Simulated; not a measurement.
# HgSe (Fm-3m): settings compared

The runs below take HgSe through single point, equation of state, phonons, with PBEsol, PBE.

All numbers are computed with an electronic-structure code; they aren't measurements. Logs are shortened: lines on timing, memory, paths and dates and some standing lists are left out, and cuts for length are marked.

### Step 1. The structure

Symmetry: Fm-3m, No. 225, cubic system. The conventional cell has a = 5.809 Å, b = 5.809 Å, c = 5.809 Å, α = 90.00°, β = 90.00°, γ = 90.00°. Hg (site symmetry m-3m) has 6 Se at 2.90 Å as nearest neighbours. Around Se (site symmetry m-3m) lie 6 Hg at 2.90 Å.

Measurements of this composition are mostly on another form, of space group No. 216.

### Step 2. Single point, PBEsol, 23.04 Å³/atom (volume scaled by 0.94)

Contents of input.yaml:

```yaml
crystal:
  lattice:
    - [0.0, 2.8453175664, 2.8453175664]
    - [2.8453175664, 0.0, 2.8453175664]
    - [2.8453175664, 2.8453175664, 0.0]
  atoms:
    - { symbol: Hg, position: [0.0, 0.0, 0.0] }
    - { symbol: Se, position: [0.5, 0.5, 0.5] }
hamiltonian:
  xc: pbesol
  pseudopotentials: { kind: paw }
kpoints:
  mp_grid: { grid: [8, 8, 8] }
scf:
  occupations: { method: fermi_dirac, width: 0.05 }
output:
  forces: true
  stress: true
  eigenvalues: true
```

Potentials or basis: built-in PAW.

Started as:

```bash
$ dft run input.yaml --threads 2 --pin off --max-ram 5632MiB --backend cpu --events-out ev --progress --plain --runs-dir out
```

The log of the run:

```text
Warning: RAYON_NUM_THREADS=2 ignored (pool sized by the plan → 2); use --threads N
Engine: dft, x86_64-unknown-linux-gnu
Pseudopotentials: kind: paw
Pseudopotential: Hg, paw, valence charge 20, recommended cutoff 420 eV (normal), Hg.paw
Pseudopotential: Se, paw, valence charge 16, recommended cutoff 420 eV (normal), Se.paw
Functional definition: PBEsol
  exchange = pbesol_x
  correlation = pbesol_c
Crystal: 2 atoms, lattice volume = 46.070 Å³
Basis set: ecut = 420 eV, 893 PW (Γ), exchange–correlation on 54×54×54 points (8 copies of the dense FFT grid, shifted against one another)
Bands: 22, of which v1, the nominal top of the filled ones, is band 18 counted from 1 (17 counted from 0)
Symmetry: 48 space group operations
Space group: Fm-3m (ITA 225), of the structure as read, at distance tolerance 3.6e-5 Å
k-points: 29 of 512
Non-local potential: Hg, projectors of the file, l = 0: 3, l = 1: 2, l = 2: 2, l = 3: 1
Non-local potential: Se, projectors of the file, l = 0: 2, l = 1: 2, l = 2: 3, l = 3: 1
PAW form: soft (Blöchl's): semilocal exchange-correlation on the pseudo side does not see the compensation charge
PAW frozen core: Hg, regenerated for the run's functional, and the local potential with it (the file was generated under x = pbe(κ = 0.804, μ = 0.2195149727645171), c = pbe(β = 0.06672455060314922))
PAW frozen core: Se, regenerated for the run's functional, and the local potential with it (the file was generated under x = pbe(κ = 0.804, μ = 0.2195149727645171), c = pbe(β = 0.06672455060314922))
PAW one-centre angular grid: Hg, 590 points (default); XC on 64 Gauss nodes
PAW one-centre angular grid: Se, 590 points (default); XC on 64 Gauss nodes
Initial density: superposition of atomic densities (neutral atoms: chi_scale 0, normalization atom), corrected by the library's trained network
Initial wavefunctions: pseudopotential atomic-orbital guess
Functional: x = pbesol(κ = 0.804, μ = 0.12345679012345678), c = pbesol(β = 0.046)
SCF iter   1: F=—  HF=-19092.455508 eV  |F-HF|=—  |Δ(HF+E_count)|=         —  Δρ=3.58e-3  dr2=7.71e-3  ethr=1.77e-3  ⟨swp⟩=5.8  Hψ=2710  notcnv=0
preconditioner: auto → LDOS  [metal: Δε(μ)=0.079 eV  Ē_g=11.275 eV  σ=0.050 eV  W_gap=0.36  n_scr=14 (ndim 8)  ℏωp=23.2 eV  f_vac=0.027  D(μ)=1.39/eV (n_scr^D=14)  β→1.0]
SCF iter   2: F=—  HF=-19092.454509 eV  |F-HF|=—  |Δ(HF+E_count)|=   9.99e-4  Δρ=2.19e-3  dr2=1.64e-3  ethr=2.14e-5  ⟨swp⟩=2.0  Hψ=1392  notcnv=0
SCF iter   3: F=—  HF=-19092.453808 eV  |F-HF|=—  |Δ(HF+E_count)|=   7.01e-4  Δρ=5.34e-4  dr2=2.29e-4  ethr=4.57e-6  ⟨swp⟩=2.0  Hψ=1146  notcnv=0
SCF iter   4: F=—  HF=-19092.453722 eV  |F-HF|=—  |Δ(HF+E_count)|=   8.58e-5  Δρ=1.56e-4  dr2=1.36e-5  ethr=6.37e-7  ⟨swp⟩=2.0  Hψ=1041  notcnv=0
SCF iter   5: F=—  HF=-19092.453714 eV  |F-HF|=—  |Δ(HF+E_count)|=   7.91e-6  Δρ=5.00e-5  dr2=1.48e-6  ethr=3.77e-8  ⟨swp⟩=2.0  Hψ=1050  notcnv=0
SCF iter   6: F=-19092.453714 eV  HF=-19092.453714 eV  |F-HF|=1.32e-9  |Δ(HF+E_count)|=   5.72e-7  Δρ=7.08e-6  dr2=1.75e-8  ethr=2.78e-10  ⟨swp⟩=3.0  Hψ=2781  notcnv=0
SCF 1 converged in 6 iterations: F = -19092.453714 eV  dr2 = 1.75e-8
SCF converged after 6 iterations
Free energy (F): -19092.453714 eV
Harris-Foulkes:  -19092.453714 eV  (|F-HF|=1.32e-9)
Internal energy: -19092.443109 eV  (E = F + TS)
E sigma→0 (E₀):  -19092.448412 eV
Entropy (-TS):   -0.010604 eV (-5.302 meV/atom)
Fermi energy:    11.809076 eV
--- Per-component energies (eV) ---
  E_band       = -766.641518
  E_kinetic    = 721.097411
  E_local      = -4855.812723  (includes V_loc(G=0)·N_el)
  E_nonlocal   = -515.023436
  E_hartree    = 2234.119671
  E_xc         = -321.679112
  E_vxc        = -359.032473  (∫ρ·V_xc dr)
  E_paw        = -11668.771339  (= ΣΔE_a)
  E_vpaw       = -226.103649  (= ΣTr[D̂ρ^β])
  E_aug_tail   = 0.000317  (compensation charges beyond the density's cutoff)
  E_ewald      = -4687.711001
  E_core_change = 1.337102  (= ΣΔE_core)
  E_smearing   = -0.010604  (= −TS)
  E_closure    = 0.000000  (closes the sum)
  Σ components = -19092.453714   (vs F -19092.453714, Δ=0.00e0)
--- Forces (eV/Å), atoms counted from 1 ---
  atom   1  Hg    -0.00000000    -0.00000000    -0.00000000
  atom   2  Se     0.00000000    -0.00000000     0.00000000
  max |Σ_I F_I| component: 7.03e-30 eV/Å
--- Stress (GPa, compression-positive) ---
       -0.721345      -0.000000      -0.000000
       -0.000000      -0.721345      -0.000000
        0.000000      -0.000000      -0.721345
  P = ⅓ Tr σ = -0.7213 GPa (-7.213 kbar)
--- Band table (eV; the first three rows and the last of 29) ---
  k-point 0: bands = ["-102.7777", "-51.1811", "-51.1811", "-51.1811", "-35.8125", "-35.8125", "-35.8109", "-35.8109", "-35.8109", "-1.9842", "5.1967", "5.1967", "5.2187", "5.2187", "5.2187", "10.4104", "10.6011", "10.6011", "10.6011", "20.9006", "20.9006", "20.9006"]
  k-point 1: bands = ["-102.7777", "-51.1813", "-51.1811", "-51.1811", "-35.8125", "-35.8125", "-35.8109", "-35.8109", "-35.8109", "-1.8539", "5.1099", "5.1099", "5.1822", "5.2571", "5.2571", "8.7606", "10.7826", "10.7826", "12.2917", "19.0185", "19.9988", "19.9988"]
  k-point 2: bands = ["-102.7777", "-51.1817", "-51.1812", "-51.1812", "-35.8124", "-35.8124", "-35.8109", "-35.8109", "-35.8109", "-1.5040", "4.9110", "4.9110", "5.0066", "5.3580", "5.3580", "7.3612", "11.2316", "11.2316", "13.7573", "17.3025", "18.4178", "18.4178"]
  k-point 28: bands = ["-102.7776", "-51.1820", "-51.1820", "-51.1816", "-35.8125", "-35.8123", "-35.8108", "-35.8108", "-35.8106", "-0.8975", "4.8363", "5.1569", "5.1569", "5.6107", "5.9681", "7.6665", "8.2328", "8.2328", "13.8731", "17.3676", "18.9998", "18.9998"]
```

It took 0.63 s on 2 threads of Intel Xeon 6975P-C (Granite Rapids), shared host; peak memory 0.38 GiB.

What came out:

```
Free energy            : -19092.4537 eV
Pressure               : -0.7 GPa
Band gap on the k mesh : none (metal or under the smearing width)
```

Caveat: the PAW data sets come from PBE, with cores solved anew for the run's functional, which leaves a small shift of forces and pressure.

### Step 3. Single point, PBEsol, 23.53 Å³/atom (volume scaled by 0.96)

input.yaml, as its differences from that of step 2:

```diff
@@ -2,5 +2,5 @@
   lattice:
-    - [0.0, 2.8453175664, 2.8453175664]
-    - [2.8453175664, 0.0, 2.8453175664]
-    - [2.8453175664, 2.8453175664, 0.0]
+    - [0.0, 2.8653556743, 2.8653556743]
+    - [2.8653556743, 0.0, 2.8653556743]
+    - [2.8653556743, 2.8653556743, 0.0]
   atoms:
```

Potentials or basis: built-in PAW.

Started as:

```bash
$ dft run input.yaml --threads 2 --pin off --max-ram 5632MiB --backend cpu --events-out ev --progress --plain --runs-dir out
```

It took 0.63 s on 2 threads of Intel Xeon 6975P-C (Granite Rapids), shared host; peak memory 0.37 GiB.

The run converged. Its results:

```
Free energy            : -19092.4451 eV
Pressure               : -2.1 GPa
Band gap on the k mesh : none (metal or under the smearing width)
```

Caveat: the PAW data sets come from PBE, with cores solved anew for the run's functional, which leaves a small shift of forces and pressure.

### Step 4. Single point, PBEsol, 24.02 Å³/atom (volume scaled by 0.98)

input.yaml, as its differences from that of step 3:

```diff
@@ -2,5 +2,5 @@
   lattice:
-    - [0.0, 2.8653556743, 2.8653556743]
-    - [2.8653556743, 0.0, 2.8653556743]
-    - [2.8653556743, 2.8653556743, 0.0]
+    - [0.0, 2.8851173723, 2.8851173723]
+    - [2.8851173723, 0.0, 2.8851173723]
+    - [2.8851173723, 2.8851173723, 0.0]
   atoms:
```

Started as:

```bash
$ dft run input.yaml --threads 2 --pin off --max-ram 5632MiB --backend cpu --events-out ev --progress --plain --runs-dir out
```

Wall time 0.62 s (2 threads of Intel Xeon 6975P-C (Granite Rapids), shared host); peak memory 0.38 GiB.

The run converged. Its results:

```
Free energy            : -19092.4287 eV
Pressure               : -3.3 GPa
Band gap on the k mesh : none (metal or under the smearing width)
```

Caveat: the PAW data sets come from PBE, with cores solved anew for the run's functional, which leaves a small shift of forces and pressure.

### Step 5. Single point, PBEsol, 24.51 Å³/atom

input.yaml, as its differences from that of step 4:

```diff
@@ -2,5 +2,5 @@
   lattice:
-    - [0.0, 2.8851173723, 2.8851173723]
-    - [2.8851173723, 0.0, 2.8851173723]
-    - [2.8851173723, 2.8851173723, 0.0]
+    - [0.0, 2.904612, 2.904612]
+    - [2.904612, 0.0, 2.904612]
+    - [2.904612, 2.904612, 0.0]
   atoms:
```

Started as:

```bash
$ dft run input.yaml --threads 2 --pin off --max-ram 5632MiB --backend cpu --events-out ev --progress --plain --runs-dir out
```

It took 0.63 s on 2 threads of Intel Xeon 6975P-C (Granite Rapids), shared host; peak memory 0.38 GiB.

Results (log left out):

- Free energy: -19092.4055 eV
- Pressure: -4.3 GPa
- Band gap on the k mesh: none (metal or under the smearing width)

Caveat: the PAW data sets come from PBE, with cores solved anew for the run's functional, which leaves a small shift of forces and pressure.

### Step 6. Single point, PBEsol, 25.00 Å³/atom (volume scaled by 1.02)

input.yaml, as its differences from that of step 5:

```diff
@@ -2,5 +2,5 @@
   lattice:
-    - [0.0, 2.904612, 2.904612]
-    - [2.904612, 0.0, 2.904612]
-    - [2.904612, 2.904612, 0.0]
+    - [0.0, 2.9238484017, 2.9238484017]
+    - [2.9238484017, 0.0, 2.9238484017]
+    - [2.9238484017, 2.9238484017, 0.0]
   atoms:
@@ -19 +19,5 @@
   eigenvalues: true
+  write_density: true
+  write_potential: true
+  elf: true
+  volumetric_format: npy
```

Potentials or basis: built-in PAW.

Started as:

```bash
$ dft run input.yaml --threads 2 --pin off --max-ram 5632MiB --backend cpu --events-out ev --progress --plain --runs-dir out
```

Run time: 0.83 s. Hardware: 2 threads of Intel Xeon 6975P-C (Granite Rapids), shared host; peak memory 0.39 GiB.

It converged, with:

| Quantity | Value |
| --- | --- |
| Free energy | -19092.3765 eV |
| Pressure | -5.2 GPa |
| Band gap on the k mesh | none (metal or under the smearing width) |

Caveat: the PAW data sets come from PBE, with cores solved anew for the run's functional, which leaves a small shift of forces and pressure.

### Step 7. Single point, PBEsol, 25.49 Å³/atom (volume scaled by 1.04)

Contents of input.yaml:

```yaml
crystal:
  lattice:
    - [0.0, 2.9428349622, 2.9428349622]
    - [2.9428349622, 0.0, 2.9428349622]
    - [2.9428349622, 2.9428349622, 0.0]
  atoms:
    - { symbol: Hg, position: [0.0, 0.0, 0.0] }
    - { symbol: Se, position: [0.5, 0.5, 0.5] }
hamiltonian:
  xc: pbesol
  pseudopotentials: { kind: paw }
kpoints:
  mp_grid: { grid: [8, 8, 8] }
scf:
  occupations: { method: fermi_dirac, width: 0.05 }
output:
  forces: true
  stress: true
  eigenvalues: true
```

Started as:

```bash
$ dft run input.yaml --threads 2 --pin off --max-ram 5632MiB --backend cpu --events-out ev --progress --plain --runs-dir out
```

It took 0.62 s on 2 threads of Intel Xeon 6975P-C (Granite Rapids), shared host; peak memory 0.38 GiB.

The run converged. Its results:

```yaml
Free_energy: -19092.3423 eV
Pressure: -6.0 GPa
Band_gap_on_the_k_mesh: none (metal or under the smearing width)
```

Caveat: the PAW data sets come from PBE, with cores solved anew for the run's functional, which leaves a small shift of forces and pressure.

### Step 8. Single point, PBEsol, 25.98 Å³/atom (volume scaled by 1.06)

input.yaml, as its differences from that of step 7:

```diff
@@ -2,5 +2,5 @@
   lattice:
-    - [0.0, 2.9428349622, 2.9428349622]
-    - [2.9428349622, 0.0, 2.9428349622]
-    - [2.9428349622, 2.9428349622, 0.0]
+    - [0.0, 2.9615796394, 2.9615796394]
+    - [2.9615796394, 0.0, 2.9615796394]
+    - [2.9615796394, 2.9615796394, 0.0]
   atoms:
@@ -19 +19,5 @@
   eigenvalues: true
+  write_density: true
+  write_potential: true
+  elf: true
+  volumetric_format: npy
```

Started as:

```bash
$ dft run input.yaml --threads 2 --pin off --max-ram 5632MiB --backend cpu --events-out ev --progress --plain --runs-dir out
```

It took 0.79 s on 2 threads of Intel Xeon 6975P-C (Granite Rapids), shared host; peak memory 0.39 GiB.

Results (log left out):

```yaml
Free_energy: -19092.3036 eV
Pressure: -6.6 GPa
Band_gap_on_the_k_mesh: none (metal or under the smearing width)
```

Caveat: the PAW data sets come from PBE, with cores solved anew for the run's functional, which leaves a small shift of forces and pressure.

### Step 9. Equation of state, PBEsol

Potentials or basis: built-in PAW.

This step only gathers the single runs of the series.

What came out:

```
Equilibrium volume : 22.80 Å³/atom (rough: see the caveat)
Bulk modulus       : 72 GPa (rough)
```

Energy against volume, from the lowest point:
```csv
volume (Å³/atom),energy (meV/atom)
23.035,0.00
23.525,4.32
24.015,12.52
24.506,24.10
24.996,38.62
25.486,55.72
25.976,75.05
```

Caveat: the minimum lies near or beyond the end of the volumes run. Spin-orbit coupling is left out, which matters for the levels of Hg.

### Step 10. Phonons, PBE

Contents of input.yaml:

```yaml
crystal:
  lattice:
    - [0.0, 2.904612, 2.904612]
    - [2.904612, 0.0, 2.904612]
    - [2.904612, 2.904612, 0.0]
  atoms:
    - { symbol: Hg, position: [0.0, 0.0, 0.0] }
    - { symbol: Se, position: [0.5, 0.5, 0.5] }
hamiltonian:
  xc: pbe
  pseudopotentials: { kind: paw }
kpoints:
  mp_grid: { grid: [8, 8, 8] }
scf:
  occupations: { method: fermi_dirac, width: 0.05 }
phonons:
  method: dfpt
  qmesh: [2, 2, 2]
  temperatures: { t_max: 1000, t_step: 100 }
  qpath:
    path:
      - [[0.0, 0.0, 0.0], [0.5, 0.0, 0.5], [0.5, 0.25, 0.75], [0.375, 0.375, 0.75], [0.0, 0.0, 0.0], [0.5, 0.5, 0.5], [0.625, 0.25, 0.625], [0.5, 0.25, 0.75], [0.5, 0.5, 0.5], [0.375, 0.375, 0.75]]
      - [[0.625, 0.25, 0.625], [0.5, 0.0, 0.5]]
    npoints: 8
```

Potentials or basis: built-in PAW.

Started as:

```bash
$ dft run input.yaml --threads 2 --pin off --max-ram 5632MiB --backend cpu --events-out ev --progress --plain --runs-dir out
```

The log of the run:

```text
Warning: RAYON_NUM_THREADS=2 ignored (pool sized by the plan → 2); use --threads N
[... 4 set-up lines as earlier in the session ...]
Functional definition: PBE
  parameter kappa = 0.804
  parameter beta = 0.06672455060314922
  exchange = pbe_x(kappa = kappa, mu = beta*pi^2/3)
  correlation = pbe_c(beta = beta)
Crystal: 2 atoms, lattice volume = 49.011 Å³
[... 65 lines left out ...]
  k-point 28: bands = ["-103.5476", "-52.0109", "-52.0109", "-52.0107", "-36.6172", "-36.6170", "-36.6161", "-36.6161", "-36.6160", "-1.6019", "4.1246", "4.4021", "4.4021", "4.7575", "5.0414", "6.9548", "7.5845", "7.5845", "12.7033", "16.3839", "18.0346", "18.0346"]
--- Phonons (Γ-DFPT): 2 representative perturbations + reference (Σ response iterations 6) ---
  ASR residual: 3.790e-5 → 0.000e0 eV/Å²; symmetrization residual: 1.222e-7 eV/Å²
  ASR residual per site (eV/Å²): 2.80e-5 3.79e-5
  Γ frequencies (cm⁻¹): 0.00 0.00 0.00 82.19 82.19 82.19
--- Phonons (arbitrary-q DFPT): 3 irreducible q on the 2×2×2 mesh ---
  q = [0.0000, 0.0000, 0.0000] (star 1, of the zone-centre solve; hermiticity 1.74e-7, symmetrization 2.39e-11): -0.00 -0.00 0.00 82.19 82.19 82.19
  q = [0.0000, 0.0000, -0.5000] (star 4, 2 solved perturbations on 150 of 512 k-point pairs; hermiticity 2.52e-13, symmetrization 7.91e-12): -71.91 -71.91 60.30 60.30 91.36 125.01
  q = [0.0000, -0.5000, -0.5000] (star 3, 4 solved perturbations in 308 linear systems a pass and spin channel, the states on 95 of 512 k-point pairs; hermiticity 3.88e-6, symmetrization 8.08e-13): 34.89 34.89 47.93 114.00 114.00 144.74
  sum rule: each row above includes the acoustic sum rule's correction from the zone centre's row sums; it moved no ω² by more than (0.36 cm⁻¹)²
  mesh force constants: q→R imaginary residual 3.75e-17; ASR residual 3.790e-5 → 0.000e0 eV/Å²; symmetrization residual 2.665e-15 eV/Å²
  interpolated dispersion: 82 rows × 6 modes
  density of states and harmonic sums: on the 18×18×18 q-mesh, interpolated from the force constants of a 2×2×2 supercell (no non-analytic term)
  largest difference from the sums on the solved wave vectors: F 1.81e-1 eV, S 2.35e-4 and C_V 5.80e-5 eV/K
  zero-point energy: 0.023924 eV/cell   skipped modes (ω ≤ 0): 154, of them read as no rigid motion or as one in doubt: 151 (7.497e-1 modes/cell left out, lowest -71.91 cm⁻¹)   left out of the sums: 1.25e-1 of the cell's modes: C_V's classical limit lies that fraction below 3 k_B per atom; for a crystal, a wire or a layer, F and S can be off by more, and a phonons.interpolated_qmesh denser along its periods is the remedy for the sampling
```

phbands.tsv:

```text
# q_distance	omega_0_inv_cm	omega_1_inv_cm	omega_2_inv_cm	omega_3_inv_cm	omega_4_inv_cm	omega_5_inv_cm	omega_0_thz	omega_1_thz	omega_2_thz	omega_3_thz	omega_4_thz	omega_5_thz
# format = dft-phbands/1
[... 82 lines left out ...]
6.799525	35.108500	39.926935	48.722362	109.643367	114.425265	141.620082	1.052526	1.196979	1.460660	3.287025	3.430383	4.245663
6.847325	34.999469	37.248959	48.298124	112.053207	114.195697	143.344218	1.049258	1.116696	1.447941	3.359271	3.423501	4.297352
6.895125	34.921939	35.502857	48.024711	113.510206	114.048411	144.391006	1.046933	1.064349	1.439745	3.402950	3.419085	4.328733
6.942925	34.894112	34.894112	47.930363	113.997696	113.997696	144.741975	1.046099	1.046099	1.436916	3.417565	3.417565	4.339255
```

phdos.tsv:

```text
# omega_inv_cm	omega_thz	g_bin_mean(omega)[modes/inv_cm]
# format = dft-phdos/2
# interpolated_qmesh = 18 18 18
# force_constants_supercell = 2 2 2
# lo_to_splitting: not included (the non-analytic LO-TO correction is not applied to the interpolated dynamical matrix; polar crystals: no LO-TO splitting at GAMMA, and LO and other optical branches, acoustic branches and sound speeds, and with them the density of states and the thermodynamics, can be off between the wave vectors that the force constants were sampled on, most near GAMMA; a larger extent of the force constants narrows that region and is not shown to mend the acoustic slopes)
# g_bin_mean(omega): the modes in a bin one row spacing wide, centred on omega, divided by that spacing. A flat band (one whose frequency is the same at every q-point) is counted whole in the row whose bin holds it (on the edge of two bins, in the lower row). The modes of the run's own cell are the sum of g_bin_mean times the row spacing in inv_cm (a plain sum, not the trapezoid rule); for a one-atom cell on a GAMMA-only q-mesh every row is zero, so that sum is 0, not 3
-71.908940	-2.155776	3.669584e-6
-71.475638	-2.142786	9.540918e-5
-71.042337	-2.129796	3.596192e-4
-70.609035	-2.116806	7.999693e-4
-70.175733	-2.103816	1.416313e-3
-69.742431	-2.090825	2.134234e-3
[... 493 lines left out ...]
144.308673	4.326265	1.478352e-4
144.741975	4.339255	5.685967e-6
```

Run time: 22 s. Hardware: 2 threads of Intel Xeon 6975P-C (Granite Rapids), shared host; peak memory 0.74 GiB.

What came out:

* Free energy: -19282.6569 eV
* Band gap on the k mesh: none (metal or under the smearing width)
* Highest phonon frequency: 145 cm⁻¹
* Most unstable mode: 72i cm⁻¹

Levels at points of the mesh, in eV from the Fermi level:
```
             k point  band 16  band 17  band 18  band 19  band 20  band 21
  (0.00, 0.00, 0.00)    -1.47    -1.04    -1.04    -1.04     9.12     9.12
 (0.00, 0.00, -0.50)    -5.11     0.10     0.10     2.79     4.25     5.09
(0.00, -0.50, -0.50)    -4.22    -2.34    -2.34    -2.16     6.11     9.09
```

Phonon frequencies in cm⁻¹ (negative: imaginary):
```tsv
q point	frequencies
(0.000, 0.000, 0.000)	0 0 0 82 82 82
(0.000, 0.000, -0.500)	-72 -72 60 60 91 125
(0.000, -0.500, -0.500)	35 35 48 114 114 145
```

Caveat: some modes are imaginary; the q mesh is small, so phonon branches between its points and thermal values are rough; some levels weren't fully converged. Spin-orbit coupling is left out, which matters for the levels of Hg.
